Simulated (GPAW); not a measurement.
Runs of GPAW 26.7.0 on TaS2. It takes space group P-3m1 (No. 164, trigonal). Conventional cell: a = 3.350 Å, b = 3.350 Å, c = 5.860 Å, α = 90.00°, β = 90.00°, γ = 120.00°. Ta (site symmetry -3m) is surrounded by 6 S at 2.43 Å. Around S (site symmetry 3m) lie 3 Ta at 2.43 Å. 

```tsv
task	level	potentials or basis	U	cell	k mesh	cutoff (eV)	smearing	maxiter	response ecut	kernel	over volumes	N frequencies	mesh quality	gap on the mesh (eV)	pressure (GPa)	relaxed volume (Å³/atom)	largest force (eV/Å)
single point	PBE	GPAW PAW data sets (gpaw-data 1.2.1), pw	-	as given	9 × 9 × 5	600	gaussian 0.026 eV	150	-	-	-	-	not flagged	none	9.5	-	1.30
band structure	BLYP	PAW data sets generated in the run's folder for this functional, pw	-	as given	9 × 9 × 5	600	fermi-dirac 0.05 eV	150	-	-	-	-	not flagged	-	14.8	-	1.42
single point	PBE	GPAW PAW data sets (gpaw-data 1.2.1), pw	-	as given	9 × 9 × 5	600	gaussian 0.028 eV	150	-	-	-	-	not flagged	none	9.5	-	1.30
relaxation of cell and atoms	revPBE	the program's PAW data sets (release 1.2.1) made for this functional, pw	-	relaxed	9 × 9 × 5	600	fermi-dirac 0.05 eV	150	-	-	-	-	not flagged	none	0.0	(a)	0.01
single point	PBE+U	GPAW PAW data sets (gpaw-data 1.2.1), other valence, pw	Ta d U = 8 eV	as given	7 × 7 × 4	500	fermi-dirac 0.05 eV	80	-	-	-	-	not flagged	none	20.4	-	1.72
relaxation of cell and atoms	PBE+D3(BJ)	GPAW PAW data sets (gpaw-data 1.2.1), pw	-	relaxed	9 × 9 × 5	600	fermi-dirac 0.05 eV	150	-	-	-	-	not flagged	none	-0.1	(b)	0.04
single point	PBE	GPAW PAW data sets (gpaw-data 1.2.1), pw	-	as given	9 × 9 × 5	600	gaussian 0.024 eV	150	-	-	-	-	not flagged	none	9.5	-	1.30
single point	PBE	GPAW PAW data sets (gpaw-data 1.2.1), pw	-	as given	9 × 9 × 5	600	gaussian 0.025 eV	150	-	-	-	-	not flagged	none	9.5	-	1.30
single point	PBE	GPAW PAW data sets (gpaw-data 1.2.1), pw	-	as given	9 × 9 × 5	600	gaussian 0.027 eV	150	-	-	-	-	not flagged	none	9.5	-	1.30
```

Alike in all rows: no spin polarisation.

Fill in the values left out.

(a) 25.72; (b) 18.49.

Caveats: this functional lacks dispersion, which binds the layers, so the pressure and a relaxed spacing across them are unreliable (some runs); forces of over 1 eV/Å show positions far from the minimum, so gaps and moduli don't describe the material at rest (some runs); the real-space grid changes only in steps as the cell moves (some runs); spin-orbit coupling is left out, which moves the levels of the heavy elements (some runs); the volume moved by over 15 % at a fixed basis, so the end points are rough (some runs); this functional lacks dispersion, which binds the layers, so the pressure and a relaxed spacing across them are unreliable, and here the layers came unbound (some runs); the volume moved by +35 % from the deposited cell, more than functionals usually miss (some runs).

A k mesh can miss the band edges, and the runs leave out spin-orbit coupling on Ta.

A gap of «none» marks a metal or a gap under the smearing width.

The runs don't all hold the same shells in valence.

Wall time of the runs with 3 atoms in the input: PBE+U single point, 22 s; PBE single point (5 runs), 32 s each; BLYP band structure, 58 s; PBE+D3(BJ) cell relaxation, 16 min; revPBE cell relaxation, 25 min. They ran on one thread of Arm Neoverse V2. This isn't a like-for-like benchmark. The hosts were shared with other jobs, which can slow a run.
